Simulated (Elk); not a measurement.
LiBr: levels along high-symmetry lines

```
Li Br
1.0
     0.00000    2.72269    2.72269
     2.72269    0.00000    2.72269
     2.72269    2.72269    0.00000
Li Br
1 1
Direct
  0.00000 0.00000 0.00000
  0.50000 0.50000 0.50000
```

Atom numbers follow the list: Li1, Br2.

Structure from Materials Project entry mp-23259 (possibly hypothetical), not relaxed further.

Computed with DFT, PBE, all-electron APW+lo, Dirac cores, scalar-relativistic bands with second-variational spin-orbit coupling in Elk 11.2.3 with local patches.

Sampling and basis: a Γ-centred 9×9×9 k mesh, Fermi–Dirac smearing of 0.0136 eV, R·Kmax = 8 on the mean sphere radius, lmax = 10, no spin polarisation; no run of a second program bears this one out, and levels, gaps and moments can depend on Elk's basis and start; second-variational spin–orbit splittings of p shells run somewhat low.

Points in fractions of the reciprocal vectors of this cell: Γ (0, 0, 0), X (0.5, 0, 0.5), U (0.625, 0.25, 0.625), K (0.375, 0.375, 0.75), L (0.5, 0.5, 0.5), W (0.5, 0.25, 0.75). The path joins them by straight lines in the order Γ–X–U–K–Γ–L–W–X; legs that retrace an earlier one aren't tabulated. Energies are in eV from the top of the valence band.

**Question.** Metal or insulator at this level of theory?

**Answer.** An insulator or semiconductor: gap 4.91 eV, direct at Γ.

**Question.** Tabulate bands 17 to 23, counted from the lowest band of the run, along the path.

**Answer.** 
```csv
k (1/Å),point,band 17,band 18,band 19,band 20,band 21,band 22,band 23
0.00,Γ,0.00,0.00,0.00,0.00,4.91,4.91,10.38
0.23,,-0.28,-0.28,-0.14,-0.14,5.46,5.46,9.67
0.46,,-0.74,-0.74,-0.48,-0.48,6.72,6.72,8.50
0.69,,-1.13,-1.13,-0.85,-0.85,6.91,6.91,7.65
0.92,,-1.40,-1.40,-1.13,-1.13,6.32,6.32,7.10
1.15,X,-1.50,-1.50,-1.23,-1.23,6.12,6.12,6.91
1.29,,-1.56,-1.56,-1.25,-1.25,6.22,6.22,7.10
1.43,,-1.80,-1.80,-1.20,-1.20,6.37,6.37,7.74
1.56,U,-2.10,-2.10,-1.06,-1.06,6.50,6.50,8.64
1.74,,-2.17,-2.17,-1.08,-1.08,6.89,6.89,8.84
1.92,,-2.17,-2.17,-1.14,-1.14,7.82,7.82,7.88
2.09,,-2.17,-2.17,-1.08,-1.08,6.89,6.89,8.84
2.27,K,-2.10,-2.10,-1.06,-1.06,6.50,6.50,8.64
2.51,,-2.16,-2.16,-0.70,-0.70,6.73,6.73,9.03
2.76,,-1.48,-1.48,-0.36,-0.36,6.81,6.81,8.60
3.00,,-0.81,-0.81,-0.15,-0.15,6.35,6.35,8.92
3.25,,-0.32,-0.32,-0.06,-0.06,5.46,5.46,9.62
3.49,Γ,0.00,0.00,0.00,0.00,4.91,4.91,10.38
3.69,,-0.23,-0.23,-0.03,-0.03,5.29,5.29,9.82
3.89,,-0.41,-0.41,-0.11,-0.11,5.83,5.83,9.46
4.09,,-0.52,-0.52,-0.19,-0.19,5.83,5.83,8.68
4.29,,-0.59,-0.59,-0.26,-0.26,5.59,5.59,8.14
4.49,L,-0.61,-0.61,-0.28,-0.28,5.48,5.48,7.95
4.70,,-0.90,-0.90,-0.47,-0.47,5.98,5.98,7.87
4.90,,-1.60,-1.60,-0.79,-0.79,6.95,6.95,7.76
5.10,,-2.17,-2.17,-1.14,-1.14,7.82,7.82,7.88
5.31,W,-2.30,-2.30,-1.34,-1.34,7.95,7.95,8.47
5.50,,-1.96,-1.96,-1.34,-1.34,7.05,7.05,8.18
5.69,,-1.60,-1.60,-1.29,-1.29,6.36,6.36,7.26
5.88,X,-1.50,-1.50,-1.23,-1.23,6.12,6.12,6.91
```

**Question.** What is the character of the state at the top of the valence band on the path?

**Answer.** Br p 76 % inside the spheres, with 23 % between them (or in higher l).

**Question.** What is the character of the state at the bottom of the conduction band on the path?

**Answer.** Br s 19 %, Li s 9 % inside the spheres, with 71 % between them (or in higher l).

Run time: the Elk run behind this (2 atoms in its input) needed 2.2 min on one thread (processor not recorded).
